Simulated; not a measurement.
# What a change of settings does to a run on NbN

The geometry is COD entry 1538667, unchecked; take it as a test cell.

First run: DFT, PBE, all-electron LAPW, scalar-relativistic.

Command: `dft run input.yaml --threads 1 --pin off --max-ram 2048MiB --backend cpu --events-out ev --progress --plain --runs-dir out` The run took 29 s on 1 thread of Arm Neoverse V1, on a shared host, peak memory 0.48 GiB.

```yaml
crystal:
  lattice:
    - [0.0, 2.1945, 2.1945]
    - [2.1945, 0.0, 2.1945]
    - [2.1945, 2.1945, 0.0]
  atoms:
    - { symbol: Nb, position: [0.5, 0.5, 0.5] }
    - { symbol: "N", position: [0.0, 0.0, 0.0] }
kpoints:
  mp_grid: { grid: [13, 13, 13] }
scf:
  occupations: { method: fermi_dirac, width: 0.08 }
hamiltonian:
  xc: pbe
  pseudopotentials:
    kind: all_electron
    lapw: { basis_error: 0.00025 }
    dirac_shells: { Nb: ["3p", "3d"] }
output:
  forces: true
  stress: true
  eigenvalues: true
```

Result: converged; pressure 7.08 GPa; no gap on the k mesh; 10 SCF iterations.

The input is then changed:

```diff
@@ -8,7 +8,8 @@
     - { symbol: "N", position: [0.0, 0.0, 0.0] }
 kpoints:
-  mp_grid: { grid: [13, 13, 13] }
+  mp_grid: { grid: [4, 4, 4] }
 scf:
   occupations: { method: fermi_dirac, width: 0.08 }
+  n_extra_bands: 16
 hamiltonian:
   xc: pbe
```

Q: What does the second run give?

A: It converged; energy at zero smearing +20.8 meV/atom from the first run; pressure 8.11 GPa; no gap on the k mesh; 7 SCF iterations.

The results part of its log:

```
SCF 1 converged in 7 iterations: F = -105451.098740 eV  dr2 = 5.10e-8
SCF converged after 7 iterations
Free energy (F): -105451.098740 eV
Harris-Foulkes:  -105451.098740 eV  (|F-HF|=6.06e-8)
Internal energy: -105451.068997 eV  (E = F + TS)
E sigma→0 (E₀):  -105451.083868 eV
Entropy (-TS):   -0.029743 eV (-14.872 meV/atom)
Fermi energy:    22.381262 eV
--- Per-component energies (eV) ---
  E_band       = -5160.164362
  E_kinetic    = 109098.908959
  E_xc         = -3429.883806
  E_electrostatic = -211120.094150  (all electrons and nuclei)
  E_smearing   = -0.029743  (= −TS)
  E_closure    = 0.000000  (closes the sum)
  E_atoms      = -105430.641412  (free atoms, spherical and without spin; not in F)
  Σ components = -105451.098740   (vs F -105451.098740, Δ=0.00e0)
  Basis errors (estimates in eV, not in F): energy 9.5e-5 per atom: plane waves 8.3e-5 (4.4e-5 summed), levels above the bands 6.8e-168, relativity 2.5e-8, radial functions 1.2e-5, core shells 3.3e-13; eigenvalues (radial functions only) 1.1e-5; not estimated: angular momenta, meshes, grids; target (lapw.basis_error) 2.5e-4; muffin-tin radii N 1.003 Å, Nb 1.191 Å
--- Forces (eV/Å), atoms counted from 1 ---
  atom   1  Nb     0.00000000    -0.00000000    -0.00000000
  atom   2  N     -0.00000000    -0.00000000     0.00000000
  max |Σ_I F_I| component: 2.50e-30 eV/Å
--- Stress (GPa, compression-positive) ---
        8.109197      -0.000000       0.000000
       -0.000000       8.109197      -0.000000
        0.000000      -0.000000       8.109197
  P = ⅓ Tr σ = 8.1092 GPa (81.092 kbar)
--- Band table (eV; the first three rows and the last of 8) ---
  k-point 0: bands = ["-414.0049", "-355.6335", "-321.8841", "-321.8841", "-321.8841", "-171.4983", "-171.4983", "-171.4775", "-171.4775", "-171.4775", "-33.7762", "-9.4402", "-9.4402", "-9.4402", "4.8721", "19.1408", "19.1408", "19.1408", "20.5593", "20.5593", "20.5593", "22.4372", "22.4372", "25.7975", "31.9392", "45.2892", "45.2892", "45.2892", "48.5384", "48.5384", "48.5384", "52.7191", "52.7191", "53.1160", "53.1160"]
  k-point 1: bands = ["-414.0049", "-355.6335", "-321.8841", "-321.8841", "-321.8841", "-171.4983", "-171.4983", "-171.4775", "-171.4775", "-171.4775", "-33.7074", "-10.0013", "-9.4872", "-9.4872", "6.0413", "15.7010", "16.6768", "16.6768", "22.0491", "22.0945", "22.0945", "26.1603", "26.1603", "28.1189", "34.6040", "39.8448", "39.8448", "40.6320", "47.9421", "47.9421", "48.9388", "50.1278", "50.1278", "53.5933", "54.2187"]
  k-point 2: bands = ["-414.0049", "-355.6335", "-321.8841", "-321.8841", "-321.8841", "-171.4983", "-171.4983", "-171.4775", "-171.4775", "-171.4775", "-33.6376", "-10.5156", "-9.5336", "-9.5336", "7.4138", "13.3725", "15.4316", "15.4316", "24.0747", "24.0747", "24.5494", "27.0844", "29.3737", "29.3737", "34.9689", "34.9689", "35.6692", "44.1471", "45.6327", "45.6327", "46.1090", "51.1555", "51.1555", "51.9959", "55.1766"]
  k-point 7: bands = ["-414.0049", "-355.6335", "-321.8841", "-321.8841", "-321.8841", "-171.4983", "-171.4983", "-171.4775", "-171.4775", "-171.4775", "-33.5923", "-10.0606", "-10.0606", "-9.8280", "6.2035", "15.8132", "16.4994", "16.4994", "22.4425", "22.4425", "25.4148", "26.0463", "27.1711", "34.3461", "34.4374", "34.4374", "38.6489", "41.4802", "41.4802", "46.0392", "49.5076", "50.6284", "52.4935", "52.4935", "55.2877"]
```
